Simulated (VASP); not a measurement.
## TaN: single point with LDA+U

The system is TaN.

```
CELL_PARAMETERS angstrom
3.04800 0.00000 0.00000
-1.52400 2.63965 0.00000
0.00000 0.00000 4.91800
ATOMIC_POSITIONS crystal
Ta 0.00000 0.00000 0.00000
Ta 0.00000 0.00000 0.50000
N 0.33333 0.66667 0.25000
N 0.66667 0.33333 0.75000
```

```
Program                : VASP 6.6.1
Task                   : single point
Functional             : LDA
Potentials or basis    : VASP PAW LDA potentials, release 64 (Ta_pv, N)
Cutoff                 : 520 eV
k mesh                 : 7 × 7 × 4
Occupations            : gaussian, width 0.05 eV
Spin                   : collinear spin, antiferromagnetic start
Starting moments       : [0.5, -0.5, 0.0, 0.0] μB
Hubbard terms          : Ta d U = 6 eV
Further INCAR settings : ALGO = Fast; EDIFF = 1e-06
```

```
Pressure                                              : 65.8 GPa
Band gap on the k mesh                                : none (metal or under the smearing width)
Net moment                                            : 0.00 μB per cell
Valence electrons inside the program's atomic spheres : Ta 9.23; N 3.82
```

Stress tensor (GPa, compression positive):
```
 35.52   0.00   0.00
  0.00  35.52   0.00
  0.00   0.00 126.34
```

Levels at points of the mesh, in eV from the Fermi level:
Spin up:
```tsv
k point	band 13	band 14	band 15	band 16	band 17	band 18	band 19	band 20
(0.00, 0.00, 0.00)	-4.06	-4.06	-4.05	-1.67	-1.67	-0.30	-0.30	2.35
(0.00, 0.00, 0.50)	-6.48	-6.48	-0.45	-0.45	0.18	0.18	0.18	0.18
```
Spin down:
| k point | band 12 | band 13 | band 14 | band 15 | band 16 | band 17 | band 18 | band 19 | band 20 |
| --- | --- | --- | --- | --- | --- | --- | --- | --- | --- |
| (0.00, 0.00, 0.00) | -5.69 | -4.06 | -4.06 | -4.05 | -1.67 | -1.67 | -0.30 | -0.30 | 2.35 |
| (0.00, 0.00, 0.50) | -6.48 | -6.48 | -6.48 | -0.45 | -0.45 | 0.18 | 0.18 | 0.18 | 0.18 |

Eigenvalues of the final occupation matrices:
```tsv
site	spin	trace	eigenvalues
site 1 d	1	1.31	0.21 0.21 0.25 0.25 0.40
site 1 d	2	1.31	0.21 0.21 0.25 0.25 0.40
site 2 d	1	1.31	0.21 0.21 0.25 0.25 0.40
site 2 d	2	1.31	0.21 0.21 0.25 0.25 0.40
```

It took 25 s on 1 thread of Intel(R) Xeon(R) Platinum 8488C (Sapphire Rapids) (shared host), peak memory 0.16 GiB.

Caveat: the pressure on the cell as given is tens of GPa. The state reached can hang on the start; a lower one may exist.
